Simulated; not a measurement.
**Cs: relativistic levels of theory**

Aim: hold the cell of Cs and change the physics step by step: no relativity; spin-orbit coupling on, functional pbe; point nuclei; inner shells corrected to Dirac's equation.

Computed with an electronic-structure code (DFT, at the level named in each step, unless a step's input says otherwise).

1 further run of the same task is left out (it didn't finish).

## 1. The starting structure

The structure is cubic, space group Im-3m (No. 229). The conventional cell has a = 6.257 Å, b = 6.257 Å, c = 6.257 Å, α = 90.00°, β = 90.00°, γ = 90.00°.

Coordinates:

```
Cs
1.0
    -3.12847    3.12847    3.12847
     3.12847   -3.12847    3.12847
     3.12847    3.12847   -3.12847
Cs
1
Direct
  0.00000 0.00000 0.00000
```

The cell is one relaxed in the Materials Project, used as it stands.

## 2. No relativity, r²SCAN, LAPW

input.yaml

```yaml
crystal:
  lattice:
    - [-3.1284650614, 3.1284650614, 3.1284650614]
    - [3.1284650614, -3.1284650614, 3.1284650614]
    - [3.1284650614, 3.1284650614, -3.1284650614]
  atoms:
    - { symbol: Cs, position: [0.0, 0.0, 0.0] }
kpoints:
  mp_grid: { grid: [9, 9, 9] }
  band_path:
    path:
      - [0.0, 0.0, 0.0]
      - [0.5, -0.5, 0.5]
      - [0.0, 0.0, 0.5]
      - [0.0, 0.0, 0.0]
      - [0.25, 0.25, 0.25]
      - [0.5, -0.5, 0.5]
      - [0.25, 0.25, 0.25]
      - [0.0, 0.0, 0.5]
    npoints: 5
scf:
  occupations: { method: fermi_dirac, width: 0.03 }
hamiltonian:
  xc: r2scan
  pseudopotentials:
    kind: all_electron
    lapw: { basis_error: 0.001 }
    relativity: none
output:
  forces: true
  stress: true
  eigenvalues: true
```

Run with:

```sh
> dft run input.yaml --threads 1 --pin off --max-ram 2048MiB --backend cpu --events-out ev --progress --plain --runs-dir out
```

What it wrote, cut to the lines that bear on the results:

```text
LAPW: plane waves up to 3.336 Å⁻¹, error target 1.0e-3 eV per atom; Cs in spheres of 2.709 Å, 19 of its electrons in bands, Dirac shells []
[...]
Pseudopotentials: kind: all_electron
Pseudopotential: Cs, LAPW, valence charge 19, Schrödinger's equation, point nucleus
Functional definition: r2SCAN
[...]
Crystal: 1 atoms, lattice volume = 122.477 Å³
Basis set: ecut = 42.412205233484926 eV, 79 PW (Γ), exchange–correlation at level 3
Bands: 14, of which v1, the nominal top of the filled ones, is band 10 counted from 1 (9 counted from 0)
Symmetry: 48 space group operations
Space group: Im-3m (ITA 229), of the structure as read, at distance tolerance 5.0e-5 Å
k-points: 35 of 729
[...]
SCF iter   1: F=—  HF=-205627.104872 eV  |F-HF|=—  |Δ(HF+E_count)|=         —  Δρ=1.06e-3  dr2=3.92e-3  dr2_τ=2.35e-6  ethr=2.06e-5  ⟨swp⟩=5.1  Hψ=3509  notcnv=0
[...]
the basis was enlarged: its passes take 841.3 KiB over the memory plan, 1 of 1 planned eigensolver slots
[...]
SCF iter   6: F=-205627.120920 eV  HF=-205627.120920 eV  |F-HF|=1.80e-7  |Δ(HF+E_count)|=   6.66e-6  Δρ=2.60e-7  dr2=1.92e-10  dr2_τ=8.96e-12  ethr=2.08e-10  ⟨swp⟩=3.7  Hψ=1789  notcnv=0
[...]
NSCF: frozen V_eff on 36 k-points
SCF converged after 6 iterations
Free energy (F): -205627.120920 eV
[...]
E sigma→0 (E₀):  -205627.119056 eV
Entropy (-TS):   -0.003727 eV (-3.727 meV/atom)
Fermi energy:    3.229697 eV
[...]
--- Forces (eV/Å), atoms counted from 1 ---
  atom   1  Cs    -0.00000000     0.00000000     0.00000000
[...]
--- Stress (GPa, compression-positive) ---
        0.134522       0.000000       0.000000
        0.000000       0.134522       0.000000
        0.000000       0.000000       0.134522
  P = ⅓ Tr σ = 0.1345 GPa (1.345 kbar)
--- Band table (eV; the first three rows and the last of 35) ---
  k-point 0: bands = ["-72.8972", "-72.8972", "-72.8972", "-72.8970", "-72.8970", "-19.5882", "-8.0266", "-8.0266", "-8.0266", "1.6114", "5.6574", "5.6574", "5.6574", "6.4643"]
[...]
```

It took 2.8 s on 1 thread of Arm Neoverse V2, shared host.

In short: pressure 0.13 GPa; no gap.

## 3. Spin-orbit coupling on, PBE, LAPW

input.yaml: that of step 2 with these lines changed.

```diff
@@ -23,7 +23,4 @@
 hamiltonian:
-  xc: r2scan
-  pseudopotentials:
-    kind: all_electron
-    lapw: { basis_error: 0.001 }
-    relativity: none
+  xc: pbe
+  pseudopotentials: { kind: all_electron, lapw: { basis_error: 0.001 } }
 output:
@@ -32 +29,4 @@
   eigenvalues: true
+magnetization:
+  noncollinear: true
+  spin_orbit: true
```

Run with:

```sh
> dft run input.yaml --threads 1 --pin off --max-ram 2048MiB --backend cpu --events-out ev --progress --plain --runs-dir out
```

What it wrote, cut to the lines that bear on the results:

```text
LAPW: plane waves up to 3.324 Å⁻¹, error target 1.0e-3 eV per atom; Dirac's equation on spinors; Cs in spheres of 2.709 Å, 19 of its electrons in bands
[...]
[... 1 set-up line as earlier in the session ...]
Pseudopotential: Cs, LAPW, valence charge 19, Dirac's equation, gaussian nucleus
Functional definition: PBE
[...]
non-collinear run that drives no moment, with spin-orbit: no starting moment large enough to seed its density (crystal.atoms[].spin), no starting occupations that ask for one, no magnetisation constraint and no magnetic field, so the semilocal B_xc is pinned to zero
Crystal: 1 atoms, lattice volume = 122.477 Å³
Basis set: ecut = 42.1030621819403 eV, 79 PW (Γ), exchange–correlation at level 2
Bands: 28, of which v1, the nominal top of the filled ones, is band 19 counted from 1 (18 counted from 0)
Symmetry: 48 space group operations + 48 with time reversal
[...]
SCF iter   5: F=-211976.886723 eV  HF=-211976.886723 eV  |F-HF|=4.99e-8  |Δ(HF+E_count)|=   1.14e-6  Δρ=1.72e-6  dr2=9.87e-9  dr2_m=0.00e0 (ungated)  ethr=1.79e-9  |M|=0.00e0 ∫|m|=0.00e0 μB  ⟨swp⟩=2.7  Hψ=3102  notcnv=0
[...]
NSCF: frozen V_eff on 36 k-points
SCF converged after 5 iterations
Magnetization: |M| = 0.0000 μB,  M = (+0.0000, +0.0000, +0.0000) μB
Absolute magnetization: 0.0000 μB (∫|m|)
  site 0: m = (+0.0000, +0.0000, +0.0000) μB, |m| = 0.0000 μB  (R = 2.71 Å)
Free energy (F): -211976.886723 eV
[...]
E sigma→0 (E₀):  -211976.884806 eV
Entropy (-TS):   -0.003834 eV (-3.834 meV/atom)
Fermi energy:    2.987998 eV
[...]
--- Forces (eV/Å), atoms counted from 1 ---
  atom   1  Cs    -0.00000000    -0.00000000    -0.00000000
[...]
--- Stress (GPa, compression-positive) ---
       -0.087498       0.000000      -0.000000
        0.000000      -0.087498       0.000000
       -0.000000       0.000000      -0.087498
  P = ⅓ Tr σ = -0.0875 GPa (-0.875 kbar)
--- Band table (eV; the first three rows and the last of 35) ---
[...]
```

Wall time 13 s (1 thread of Arm Neoverse V2, shared host).

Read from it: pressure -0.09 GPa; no gap.

At the corners of the path (eV, zero at the Fermi level):

```csv
point,band 15,band 16,band 17,band 18,band 19,band 20,band 21
Γ,-10.14,-10.14,-10.14,-10.14,-1.61,-1.61,2.44
H,-10.23,-10.23,-10.23,-10.23,0.70,0.70,0.70
N,-10.23,-10.23,-10.16,-10.16,0.06,0.06,0.80
Γ,-10.14,-10.14,-10.14,-10.14,-1.61,-1.61,2.44
P,-10.20,-10.20,-10.20,-10.20,0.90,0.90,1.01
H,-10.23,-10.23,-10.23,-10.23,0.70,0.70,0.70
P,-10.20,-10.20,-10.20,-10.20,0.90,0.90,1.01
N,-10.23,-10.23,-10.16,-10.16,0.06,0.06,0.80
```

## 4. Spin-orbit coupling on, PBE, PAW

input.yaml: that of step 3 with these lines changed.

```diff
@@ -24,3 +24,3 @@
   xc: pbe
-  pseudopotentials: { kind: all_electron, lapw: { basis_error: 0.001 } }
+  pseudopotentials: { kind: paw_fr }
 output:
@@ -29,2 +29,7 @@
   eigenvalues: true
+  efg: { contact_densities: true }
+  write_density: true
+  write_potential: true
+  elf: true
+  volumetric_format: npy
 magnetization:
```

Run with:

```sh
> dft run input.yaml --threads 1 --pin off --max-ram 2048MiB --backend cpu --events-out ev --progress --plain --runs-dir out
```

What it wrote, cut to the lines that bear on the results:

```text
[...]
Pseudopotentials: kind: paw_fr
Pseudopotential: Cs, paw_fr, valence charge 9, recommended cutoff 420 eV (normal)#standard-fr
[... 1 set-up line as earlier in the session ...]
[...]
non-collinear run that drives no moment, with spin-orbit: no starting moment large enough to seed its density (crystal.atoms[].spin), no starting occupations that ask for one, no magnetisation constraint and no magnetic field, so the semilocal B_xc is pinned to zero
Crystal: 1 atoms, lattice volume = 122.477 Å³
Basis set: ecut = 420 eV, 2347 PW (Γ), exchange–correlation on 80×80×80 points (8 copies of the dense FFT grid, shifted against one another)
Bands: 18, of which v1, the nominal top of the filled ones, is band 9 counted from 1 (8 counted from 0)
[... 1 set-up line as earlier in the session ...]
Magnetic group: BNS 229.141 (UNI 1643), of the structure as read, at distance tolerance 5.0e-5 Å
k-points: 35 of 729
[...]
Free energy (F): -5675.019500 eV
[...]
E sigma→0 (E₀):  -5675.017583 eV
Entropy (-TS):   -0.003834 eV (-3.834 meV/atom)
Fermi energy:    1.966733 eV
[...]
--- Forces (eV/Å), atoms counted from 1 ---
  atom   1  Cs     0.00000000    -0.00000000    -0.00000000
[...]
--- Stress (GPa, compression-positive) ---
       -0.088086      -0.000000      -0.000000
       -0.000000      -0.088086       0.000000
       -0.000000       0.000000      -0.088086
  P = ⅓ Tr σ = -0.0881 GPa (-0.881 kbar)
--- PAW observables at the nuclei: V_zz in 10²¹ V/m², potentials from the cell's mean, atoms counted from 1 ---
  atom   1  Cs V_zz =    -0.000000   η = 0.0000   by run symmetry: forbidden
            electrostatic potential = -9377.675853 V   contact ρ = 1907360.307341 e/Å³
--- Band table (eV; the first three rows and the last of 35) ---
  k-point 0: bands = ["-21.8965", "-21.8965", "-9.8155", "-9.8155", "-8.1724", "-8.1724", "-8.1724", "-8.1724", "0.3529", "0.3529", "4.4055", "4.4055", "4.4055", "4.4055", "4.4510", "4.4510", "5.2373", "5.2373"]
[...]
```

Wall time 22 s (1 thread of Arm Neoverse V2, shared host).

This run gives: pressure -0.09 GPa; no gap.

## 5. Point nuclei, r²SCAN, LAPW

input.yaml

```yaml
crystal:
  lattice:
    - [-3.1284650614, 3.1284650614, 3.1284650614]
    - [3.1284650614, -3.1284650614, 3.1284650614]
    - [3.1284650614, 3.1284650614, -3.1284650614]
  atoms:
    - { symbol: Cs, position: [0.0, 0.0, 0.0] }
kpoints:
  mp_grid: { grid: [9, 9, 9] }
scf:
  occupations: { method: fermi_dirac, width: 0.03 }
hamiltonian:
  xc: r2scan
  pseudopotentials:
    kind: all_electron
    lapw: { basis_error: 0.001 }
    nuclear_model: point
output:
  forces: true
  stress: true
  eigenvalues: true
```

Run with:

```sh
> dft run input.yaml --threads 1 --pin off --max-ram 2048MiB --backend cpu --events-out ev --progress --plain --runs-dir out
```

What it wrote, cut to the lines that bear on the results:

```text
LAPW: plane waves up to 3.325 Å⁻¹, error target 1.0e-3 eV per atom; small_component_spin mean_spin; Cs in spheres of 2.709 Å, 19 of its electrons in bands, Dirac shells []
[...]
[... 1 set-up line as earlier in the session ...]
Pseudopotential: Cs, LAPW, valence charge 19, Koelling and Harmon's equation, point nucleus
[... 1 set-up line as earlier in the session ...]
[...]
Crystal: 1 atoms, lattice volume = 122.477 Å³
Basis set: ecut = 42.12352205458359 eV, 79 PW (Γ), exchange–correlation at level 3
Bands: 14, of which v1, the nominal top of the filled ones, is band 10 counted from 1 (9 counted from 0)
[... 2 set-up lines as earlier in the session ...]
k-points: 35 of 729
[...]
SCF iter   1: F=—  HF=-211921.330651 eV  |F-HF|=—  |Δ(HF+E_count)|=         —  Δρ=1.06e-3  dr2=3.88e-3  dr2_τ=9.42e-4  ethr=2.04e-5  ⟨swp⟩=4.3  Hψ=3424  notcnv=0
[...]
the basis was enlarged: its passes take 505.8 KiB over the memory plan, 1 of 1 planned eigensolver slots
[...]
SCF iter   6: F=-211921.360462 eV  HF=-211921.360461 eV  |F-HF|=3.04e-7  |Δ(HF+E_count)|=   1.11e-5  Δρ=4.70e-7  dr2=7.66e-10  dr2_τ=1.71e-10  ethr=3.58e-10  ⟨swp⟩=3.6  Hψ=1786  notcnv=0
[...]
SCF converged after 6 iterations
Free energy (F): -211921.360462 eV
[...]
E sigma→0 (E₀):  -211921.358739 eV
Entropy (-TS):   -0.003446 eV (-3.446 meV/atom)
Fermi energy:    3.077163 eV
[...]
--- Forces (eV/Å), atoms counted from 1 ---
  atom   1  Cs    -0.00000000     0.00000000    -0.00000000
[...]
--- Stress (GPa, compression-positive) ---
        0.012352       0.000000       0.000000
        0.000000       0.012352      -0.000000
        0.000000      -0.000000       0.012352
  P = ⅓ Tr σ = 0.0124 GPa (0.124 kbar)
--- Band table (eV; the first three rows and the last of 35) ---
  k-point 0: bands = ["-69.8603", "-69.8603", "-69.8603", "-69.8602", "-69.8602", "-21.7589", "-8.1344", "-8.1344", "-8.1344", "1.3567", "5.8483", "5.8483", "5.8483", "6.6849"]
[...]
```

Wall time 2.4 s (1 thread of Arm Neoverse V2, shared host).

This run gives: pressure 0.01 GPa; no gap.

## 6. Point nuclei, r²SCAN, crystal datasets

input.yaml: that of step 5 with these lines changed.

```diff
@@ -13,6 +13,3 @@
   xc: r2scan
-  pseudopotentials:
-    kind: all_electron
-    lapw: { basis_error: 0.001 }
-    nuclear_model: point
+  pseudopotentials: { kind: all_electron, datasets: crystal, nuclear_model: point }
 output:
@@ -21 +18,2 @@
   eigenvalues: true
+  efg: { contact_densities: true }
```

Run with:

```sh
> dft run input.yaml --threads 1 --pin off --max-ram 2048MiB --backend cpu --events-out ev --progress --plain --runs-dir out
```

What it wrote, cut to the lines that bear on the results:

```text
[...]
Cs: output.efg is read without spin–orbit coupling, which moves field gradients at and beside such atoms by some per cent and up to a factor of two; PAW files take it under magnetization.noncollinear and magnetization.spin_orbit
[...]
[... 1 set-up line as earlier in the session ...]
Pseudopotential: Cs, paw, valence charge 19, recommended cutoff 300 eV (normal), Koelling and Harmon's equation, point nucleus
[... 1 set-up line as earlier in the session ...]
[...]
Crystal: 1 atoms, lattice volume = 122.477 Å³
Basis set: ecut = 300 eV, 1481 PW (Γ), exchange–correlation on 135×135×135 points (27 copies of the dense FFT grid, shifted against one another)
Bands: 14, of which v1, the nominal top of the filled ones, is band 10 counted from 1 (9 counted from 0)
[... 2 set-up lines as earlier in the session ...]
k-points: 35 of 729
[...]
In the spheres:  the bands' charges fall short by 4.4e-5 e at most (sound up to 1e-3)
Fermi energy:    3.077864 eV
[...]
  The terms above E_closure are by the made datasets' own strengths, without shells solved beside the bands.
--- Forces (eV/Å), atoms counted from 1 ---
  atom   1  Cs     0.00000000     0.00000000     0.00000000
[...]
--- Stress (GPa, compression-positive) ---
        0.010720      -0.000000       0.000000
       -0.000000       0.010720       0.000000
        0.000000       0.000000       0.010720
  P = ⅓ Tr σ = 0.0107 GPa (0.107 kbar)
--- PAW observables at the nuclei: V_zz in 10²¹ V/m², potentials from the cell's mean, atoms counted from 1 ---
  atom   1  Cs V_zz =    +0.000000   η = 0.0000   by run symmetry: forbidden
            electrostatic potential = -9367.478891 V   contact ρ = 2040984.454230 e/Å³
--- Band table (eV; the first three rows and the last of 35) ---
  k-point 0: bands = ["-69.8608", "-69.8608", "-69.8608", "-69.8606", "-69.8606", "-21.7591", "-8.1348", "-8.1348", "-8.1348", "1.3583", "5.8478", "5.8478"]
[...]
```

Wall time 23 s (1 thread of Arm Neoverse V2, shared host).

Read from it: pressure 0.01 GPa; no gap.

## 7. Inner shells corrected to Dirac's equation, r²SCAN, LAPW

input.yaml: that of step 6 with these lines changed.

```diff
@@ -13,3 +13,6 @@
   xc: r2scan
-  pseudopotentials: { kind: all_electron, datasets: crystal, nuclear_model: point }
+  pseudopotentials:
+    kind: all_electron
+    lapw: { basis_error: 0.001 }
+    dirac_shells: { Cs: ["3p", "3d"] }
 output:
@@ -18,2 +21 @@
   eigenvalues: true
-  efg: { contact_densities: true }
```

Run with:

```sh
> dft run input.yaml --threads 1 --pin off --max-ram 2048MiB --backend cpu --events-out ev --progress --plain --runs-dir out
```

What it wrote, cut to the lines that bear on the results:

```text
LAPW: plane waves up to 3.325 Å⁻¹, error target 1.0e-3 eV per atom; small_component_spin mean_spin; Cs in spheres of 2.709 Å, 19 of its electrons in bands, Dirac shells [2p, 3p, 3d]
[...]
[... 1 set-up line as earlier in the session ...]
Pseudopotential: Cs, LAPW, valence charge 19, Koelling and Harmon's equation with Dirac's for 2p 3p 3d, gaussian nucleus
[... 1 set-up line as earlier in the session ...]
[...]
Crystal: 1 atoms, lattice volume = 122.477 Å³
Basis set: ecut = 42.12512866152823 eV, 79 PW (Γ), exchange–correlation at level 3
Bands: 14, of which v1, the nominal top of the filled ones, is band 10 counted from 1 (9 counted from 0)
[... 2 set-up lines as earlier in the session ...]
k-points: 35 of 729
[...]
the basis was enlarged: its passes take 472.0 KiB over the memory plan, 1 of 1 planned eigensolver slots
[...]
SCF iter   6: F=-212001.972915 eV  HF=-212001.972914 eV  |F-HF|=3.04e-7  |Δ(HF+E_count)|=   1.10e-5  Δρ=4.64e-7  dr2=7.44e-10  dr2_τ=1.56e-10  ethr=3.76e-10  ⟨swp⟩=3.6  Hψ=1785  notcnv=0
[...]
SCF converged after 6 iterations
Free energy (F): -212001.972915 eV
[...]
E sigma→0 (E₀):  -212001.971191 eV
Entropy (-TS):   -0.003447 eV (-3.447 meV/atom)
Fermi energy:    3.077762 eV
[...]
--- Forces (eV/Å), atoms counted from 1 ---
  atom   1  Cs    -0.00000000     0.00000000    -0.00000000
[...]
--- Stress (GPa, compression-positive) ---
        0.012631      -0.000000      -0.000000
       -0.000000       0.012631      -0.000000
       -0.000000      -0.000000       0.012631
  P = ⅓ Tr σ = 0.0126 GPa (0.126 kbar)
--- Band table (eV; the first three rows and the last of 35) ---
  k-point 0: bands = ["-69.8589", "-69.8589", "-69.8589", "-69.8588", "-69.8588", "-21.7543", "-8.1334", "-8.1334", "-8.1334", "1.3575", "5.8481", "5.8481", "5.8481", "6.6847"]
[...]
```

Wall time 2.3 s (1 thread of Arm Neoverse V2, shared host).

In short: pressure 0.01 GPa; no gap.

## 8. Side by side

| run | pressure (GPa) | SCF cycles, all passes |
| --- | --- | --- |
| no relativity, r²SCAN, LAPW | 0.13 | 6 |
| spin-orbit coupling on, PBE, LAPW | -0.09 | 5 |
| spin-orbit coupling on, PBE, PAW | -0.09 | 6 |
| point nuclei, r²SCAN, LAPW | 0.01 | 6 |
| point nuclei, r²SCAN, crystal datasets | 0.01 | 12 |
| inner shells corrected to Dirac's equation, r²SCAN, LAPW | 0.01 | 6 |

## 9. What came out

| quantity | value |
| --- | --- |
| pressure, no relativity, r²SCAN, LAPW | 0.13 GPa |
| pressure, spin-orbit coupling on, PBE, LAPW | -0.09 GPa |
| pressure, point nuclei, r²SCAN, LAPW | 0.01 GPa |
| pressure, inner shells corrected to Dirac's equation, r²SCAN, LAPW | 0.01 GPa |

The spin-orbit runs use PBE, the others r²SCAN, so they don't compare across. Going from no relativity to the scalar-relativistic run with point nuclei moves the pressure by -0.12 GPa; the heaviest element has Z = 55. With spin-orbit coupling, PAW lies less than 0.01 GPa from LAPW in pressure.
